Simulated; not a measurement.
The cell is COD entry 9015076, as deposited and not checked against the literature; nothing was relaxed.

Input and log of a run on FeSe: DFT, PBE, all-electron LAPW, scalar-relativistic.

```yaml
crystal:
  lattice:
    - [3.6360007066, 0.0, 0.0]
    - [-1.8180003533, 3.1488689801, 0.0]
    - [0.0, 0.0, 5.946]
  atoms:
    - { symbol: Fe, position: [0.0, 0.0, 0.0], spin: 3.0 }
    - { symbol: Fe, position: [0.0, 0.0, 0.5], spin: 3.0 }
    - { symbol: Se, position: [0.3333333333, 0.6666666667, 0.25] }
    - { symbol: Se, position: [0.6666666667, 0.3333333333, 0.75] }
magnetization:
  spin_polarized: true
kpoints:
  mp_grid: { grid: [10, 10, 6] }
  band_path:
    path:
      - [0.0, 0.0, 0.0]
      - [0.5, 0.0, 0.0]
      - [0.3333333333, 0.3333333333, 0.0]
      - [0.0, 0.0, 0.0]
      - [0.0, 0.0, 0.5]
      - [0.5, 0.0, 0.5]
      - [0.3333333333, 0.3333333333, 0.5]
      - [0.0, 0.0, 0.5]
      - [0.5, 0.0, 0.5]
    npoints: 8
scf:
  occupations: { method: fermi_dirac, width: 0.05 }
hamiltonian:
  xc: pbe
  pseudopotentials: { kind: all_electron, lapw: { basis_error: 0.0005 } }
output:
  forces: true
  stress: true
  eigenvalues: true
  fatbands: true
  populations: true
  dos: { projected: true, de: 0.2, e_range: [-14, 8] }
```

Output:

```
Fe: projections on atomic orbitals take those of the free atom 1s2 2s2 2p6 3s2 3p6 3d6 4s2, of charge +0.00 (hamiltonian.pseudopotentials.projection_atoms)
Se: projections on atomic orbitals take those of the free atom 1s2 2s2 2p6 3s2 3p6 3d10 4s2 4p4, of charge +0.00 (hamiltonian.pseudopotentials.projection_atoms)
LAPW: plane waves up to 8.804 Å⁻¹, error target 5.0e-4 eV per atom; small_component_spin mean_spin; Fe in spheres of 1.304 Å, 16 of its electrons in bands, Dirac shells []; Se in spheres of 1.268 Å, 24 of its electrons in bands, Dirac shells []
Engine: dft
Pseudopotentials: kind: all_electron
Pseudopotential: Fe, LAPW, valence charge 16, Koelling and Harmon's equation, gaussian nucleus
Pseudopotential: Se, LAPW, valence charge 24, Koelling and Harmon's equation, gaussian nucleus
Functional definition: PBE
  parameter kappa = 0.804
  parameter beta = 0.06672455060314922
  exchange = pbe_x(kappa = kappa, mu = beta*pi^2/3)
  correlation = pbe_c(beta = beta)
Crystal: 4 atoms, lattice volume = 68.077 Å³
Basis set: ecut = 295.30065470611737 eV, 785 PW (Γ), exchange–correlation at level 2
Bands: 52, of which v1, the nominal top of the filled ones, is band 40 counted from 1 (39 counted from 0)
Symmetry: 24 space group operations
Space group: P63/mmc (ITA 194), of the structure as read, at distance tolerance 4.1e-5 Å
Magnetic group: BNS 194.263 (UNI 1493), of the structure as read, at distance tolerance 4.1e-5 Å
k-points: 56 of 600
Non-local potential: Fe, projectors of the file, none
Non-local potential: Se, projectors of the file, none
Initial density: superposition of atomic densities (chi_scale 0.1, normalization cell)
Starting moments: Σ|m| = 6 μB on 2 of 4 sites
Initial wavefunctions: plane waves of lowest kinetic energy (no species holds an atomic orbital)
Functional: x = pbe(κ = 0.804, μ = 0.2195149727645171), c = pbe(β = 0.06672455060314922)
iter 1 solved again at ethr=4.76e-4 eV; its pass at ethr=1.00e-1 eV (dr2=3.81e-1 eV) is discarded
SCF iter   1: F=—  HF=-201519.472019 eV  |F-HF|=—  |Δ(HF+E_count)|=         —  Δρ=1.14e-2 (↑8.17e-3 ↓1.14e-2)  dr2=3.81e-1  dr2_m=7.09e-3  M=5.740 μB ∫|m|=5.764 μB  β_m=0.30  ethr=4.76e-4  ⟨swp⟩=2.6  Hψ=37163  notcnv=0
Mixer restart at iter 1: flushing history
preconditioner: auto → Kerker (q_TF=auto, 2.803 Å⁻¹)  [metal: Δε(μ)=0.010 eV  Ē_g=9.707 eV  σ=0.050 eV  W_gap=0.05  n_scr=22 (ndim 8)  ℏωp=23.8 eV  f_vac=0.000  D(μ)=6.98/eV (n_scr^D=98)]
spin=Collinear: Kerker preconditioning applied to the charge; magnetization (m = ρ↑ − ρ↓) channel mixes plain (no charge-response kernel on spin).
SCF iter   2: F=—  HF=-201519.546430 eV  |F-HF|=—  |Δ(HF+E_count)|=   7.44e-2  Δρ=7.00e-3 (↑7.00e-3 ↓6.75e-3)  dr2=1.34e-1  dr2_m=5.33e-3  M=6.058 μB ∫|m|=6.083 μB  β_m=0.30  ethr=4.76e-4  ⟨swp⟩=2.0  Hψ=17808  notcnv=0
SCF iter   3: F=—  HF=-201519.536212 eV  |F-HF|=—  |Δ(HF+E_count)|=   1.02e-2  Δρ=5.56e-3 (↑5.56e-3 ↓5.42e-3)  dr2=1.06e-1  dr2_m=1.82e-3  M=5.972 μB ∫|m|=6.004 μB  β_m=0.57  ethr=1.67e-4  ⟨swp⟩=2.0  Hψ=16689  notcnv=0
SCF iter   4: F=—  HF=-201519.569361 eV  |F-HF|=—  |Δ(HF+E_count)|=   3.31e-2  Δρ=3.12e-3 (↑2.17e-3 ↓3.12e-3)  dr2=2.70e-2  dr2_m=1.11e-3  M=5.839 μB ∫|m|=5.892 μB  β_m=0.78  ethr=1.32e-4  ⟨swp⟩=2.0  Hψ=17529  notcnv=0
SCF iter   5: F=—  HF=-201519.584925 eV  |F-HF|=—  |Δ(HF+E_count)|=         —  Δρ=2.33e-3 (↑1.33e-3 ↓2.33e-3)  dr2=1.48e-2  dr2_m=4.66e-4  M=5.766 μB ∫|m|=5.825 μB  β_m=0.78  ethr=3.37e-5  ⟨swp⟩=2.0  Hψ=16641  notcnv=0
the basis was enlarged: its passes take 2.6 MiB over the memory plan, 2 of 2 planned eigensolver slots
iter 6 solved again at ethr=1.24e-6 eV; its pass at ethr=1.85e-5 eV (dr2=9.94e-4 eV) is discarded
SCF iter   6: F=—  HF=-201519.579185 eV  |F-HF|=—  |Δ(HF+E_count)|=   5.74e-3  Δρ=4.67e-4 (↑4.18e-4 ↓4.67e-4)  dr2=9.92e-4  dr2_m=3.18e-6  M=5.742 μB ∫|m|=5.804 μB  β_m=0.69  ethr=1.24e-6  ⟨swp⟩=2.0  Hψ=28381  notcnv=0
SCF iter   7: F=—  HF=-201519.578863 eV  |F-HF|=—  |Δ(HF+E_count)|=   3.22e-4  Δρ=2.36e-4 (↑2.25e-4 ↓2.36e-4)  dr2=9.39e-5  dr2_m=1.14e-5  M=5.748 μB ∫|m|=5.810 μB  β_m=0.85  ethr=1.24e-6  ⟨swp⟩=2.0  Hψ=16631  notcnv=0
SCF iter   8: F=—  HF=-201519.579013 eV  |F-HF|=—  |Δ(HF+E_count)|=   1.50e-4  Δρ=1.29e-4 (↑1.29e-4 ↓1.19e-4)  dr2=2.22e-5  dr2_m=4.86e-6  M=5.746 μB ∫|m|=5.807 μB  β_m=0.92  ethr=1.17e-7  ⟨swp⟩=3.0  Hψ=17229  notcnv=0
SCF iter   9: F=—  HF=-201519.579048 eV  |F-HF|=—  |Δ(HF+E_count)|=   3.56e-5  Δρ=2.77e-5 (↑2.77e-5 ↓2.37e-5)  dr2=7.42e-7  dr2_m=2.88e-7  M=5.747 μB ∫|m|=5.808 μB  β_m=0.96  ethr=2.78e-8  ⟨swp⟩=3.0  Hψ=17668  notcnv=0
SCF iter  10: F=—  HF=-201519.579049 eV  |F-HF|=—  |Δ(HF+E_count)|=   7.97e-7  Δρ=8.03e-6 (↑7.70e-6 ↓8.03e-6)  dr2=1.27e-7  dr2_m=2.06e-8  M=5.748 μB ∫|m|=5.809 μB  β_m=0.96  ethr=9.27e-10  ⟨swp⟩=3.0  Hψ=17322  notcnv=0
SCF iter  11: F=-201519.579049 eV  HF=-201519.579049 eV  |F-HF|=2.56e-9  |Δ(HF+E_count)|=   1.38e-8  Δρ=1.63e-6 (↑1.54e-6 ↓1.63e-6)  dr2=1.07e-8  dr2_m=5.93e-11  M=5.748 μB ∫|m|=5.809 μB  ethr=1.58e-10  ⟨swp⟩=3.0  Hψ=17084  notcnv=0
SCF 1 converged in 11 iterations: F = -201519.579049 eV  dr2 = 1.07e-8
WARN: an SCF from antiferromagnetic starting moments (-3.00, 3.00, 0.00, 0.00 Bohr magnetons, atom by atom) was not made, by what the run has read of turns of its moments that order reads lower: the deck asks for what bars it, or types moments that do (magnetization.spin_polarized, in the input reference, names some of the keys), or the run goes by scf.lower_state_search: light, the default, which as a rule tries one only behind a close that has lost an order of both signs, or on which an open d or half-filled 4f shell of a PAW file has lost a moment that was set nearer to Hund's than to what is left; or, under a Hubbard U, one that names an f shell that the input leaves bare beside given moments, or a larger moment for a shell of low spin that is given one. standard, with a start from the atoms, tries one behind each close (in a relaxation, ahead of its steps or at their end). To set out from that order, type those moments (crystal.atoms[].spin; where shells were raised to Hund's moment, beside crystal.symmetry.detect: false) under scf.lower_state_search: light. The bands of the close that named these starting moments, or of the one ahead of a search that led to it (under cold or Methfessel-Paxton smearing those of the Gaussian ahead of it) read a cost of -141.55 meV for the turn to them, carried on from a small turn (-141.55 by the pairs of d shells alone)
NSCF: frozen V_eff on 65 k-points
SCF converged after 11 iterations
Magnetization: 5.7477 μB (42.8739 up, 37.1261 down)
Absolute magnetization: 5.8092 μB (∫|ρ↑−ρ↓|)
Spin contamination: 0.1118 ħ² per cell (⟨S²⟩ above its minimum at these occupations)
Per-site moments (μB) at R_I (Å): [(2.7789205436719424, 1.3043475402602687), (2.7789205436719424, 1.3043475402602687), (0.07040146782274093, 1.2679113436042118), (0.07040146782274093, 1.2679113436042118)]
Free energy (F): -201519.579049 eV
Harris-Foulkes:  -201519.579049 eV  (|F-HF|=2.56e-9)
Internal energy: -201519.530869 eV  (E = F + TS)
E sigma→0 (E₀):  -201519.554959 eV
Entropy (-TS):   -0.048180 eV (-12.045 meV/atom)
Fermi energy:    13.702181 eV
--- Per-component energies (eV) ---
  E_band       = -3600.492212
  E_kinetic    = 205603.547382
  E_xc         = -7838.168384
  E_electrostatic = -399284.909867  (all electrons and nuclei)
  E_smearing   = -0.048180  (= −TS)
  E_closure    = 0.000000  (closes the sum)
  E_atoms      = -201494.353244  (free atoms, spherical and without spin; not in F)
  Σ components = -201519.579049   (vs F -201519.579049, Δ=0.00e0)
  Basis errors (estimates in eV, not in F): energy 2.0e-4 per atom: plane waves 1.7e-4 (9.3e-5 summed), levels above the bands 3.5e-88, relativity 3.6e-8, radial functions 3.1e-5, core shells 7.0e-10; eigenvalues (radial functions only) 5.8e-7; not estimated: angular momenta, meshes, grids; target (lapw.basis_error) 5.0e-4; muffin-tin radii Fe 1.304 Å, Se 1.268 Å
--- Forces (eV/Å), atoms counted from 1 ---
  atom   1  Fe    -0.00000000    -0.00000000    -0.00000000
  atom   2  Fe    -0.00000000    -0.00000000     0.00000000
  atom   3  Se     0.00000000    -0.00000000     0.00000000
  atom   4  Se     0.00000000     0.00000000     0.00000000
  max |Σ_I F_I| component: 1.16e-18 eV/Å
--- Stress (GPa, compression-positive) ---
       -2.123420       0.000000       0.000000
        0.000000      -2.123420       0.000000
        0.000000       0.000000      -3.117854
  P = ⅓ Tr σ = -2.4549 GPa (-24.549 kbar)
--- Band table (eV; the first three rows and the last of 112) ---
  k-point 0 ↑: bands = ["-194.9743", "-194.9743", "-134.4451", "-134.4451", "-134.4451", "-134.4451", "-134.4356", "-134.4356", "-74.9927", "-74.9901", "-41.0884", "-41.0646", "-41.0646", "-41.0613", "-41.0613", "-41.0513", "-34.6605", "-34.6605", "-34.6600", "-34.6600", "-34.6566", "-34.6566", "-34.6551", "-34.6551", "-34.6488", "-34.6484", "-1.5612", "0.0055", "6.3766", "9.0249", "9.0249", "10.0385", "10.7158", "10.7158", "10.9076", "10.9076", "11.5584", "11.5584", "12.1270", "12.4901", "12.4901", "12.5633", "14.7822", "14.7822", "16.3140", "17.0163", "20.2603", "20.2603", "22.7557", "23.3233", "23.3233", "23.9548"]
  k-point 1 ↑: bands = ["-194.9743", "-194.9743", "-134.4451", "-134.4451", "-134.4451", "-134.4451", "-134.4356", "-134.4356", "-74.9925", "-74.9902", "-41.0859", "-41.0644", "-41.0644", "-41.0616", "-41.0616", "-41.0538", "-34.6605", "-34.6605", "-34.6601", "-34.6601", "-34.6565", "-34.6565", "-34.6552", "-34.6552", "-34.6488", "-34.6484", "-1.4820", "-0.1409", "6.6777", "9.0972", "9.0972", "9.9940", "10.5068", "10.5068", "10.9419", "10.9419", "11.4712", "11.4712", "12.0040", "12.0445", "12.7870", "12.7870", "14.6856", "14.6856", "16.8971", "17.1927", "20.3018", "20.3018", "22.1621", "22.3842", "22.3842", "23.4992"]
  k-point 2 ↑: bands = ["-194.9743", "-194.9743", "-134.4451", "-134.4451", "-134.4451", "-134.4451", "-134.4356", "-134.4356", "-74.9920", "-74.9907", "-41.0791", "-41.0638", "-41.0638", "-41.0622", "-41.0622", "-41.0606", "-34.6604", "-34.6604", "-34.6602", "-34.6602", "-34.6562", "-34.6562", "-34.6555", "-34.6555", "-34.6487", "-34.6485", "-1.2529", "-0.4952", "7.4806", "9.3098", "9.3098", "9.5790", "10.0762", "10.0762", "11.0379", "11.0379", "11.3282", "11.3282", "11.4037", "11.7092", "13.3615", "13.3615", "14.3980", "14.3980", "17.6368", "17.8321", "20.4651", "20.4651", "21.4217", "21.4649", "21.4649", "22.4753"]
  k-point 55 ↓: bands = ["-194.9619", "-194.9619", "-134.4316", "-134.4316", "-134.4316", "-134.4316", "-134.4208", "-134.4208", "-71.9358", "-71.9358", "-38.0888", "-38.0888", "-38.0791", "-38.0791", "-38.0781", "-38.0781", "-34.6418", "-34.6418", "-34.6415", "-34.6415", "-34.6356", "-34.6356", "-34.6354", "-34.6354", "-34.6292", "-34.6292", "0.3273", "0.3273", "7.8402", "7.8402", "8.5586", "8.5586", "10.3235", "10.3235", "13.2090", "13.2090", "13.8726", "13.8726", "14.0933", "14.0933", "14.3779", "14.3779", "16.1723", "16.1723", "18.5147", "18.5147", "19.6667", "19.6667", "22.4577", "22.4577", "23.4436", "23.4436"]
--- Löwdin populations: 4 sites ---
  site symbol       q [e]    m [muB]
     0     Fe     25.2930     2.7660
     1     Fe     25.2930     2.7660
     2     Se     34.5130     0.1271
     3     Se     34.5130     0.1271
  spilling = 0.003234 (of n_electrons = 120.000000)
```

Runs of this kind can end on a higher state of the open shell or of the magnetic order, so this needn't be the ground state of the method.

Timing: the run behind this (4 atoms in its input) took 1.8 min of wall time on one thread (processor not recorded). The program was a development build.
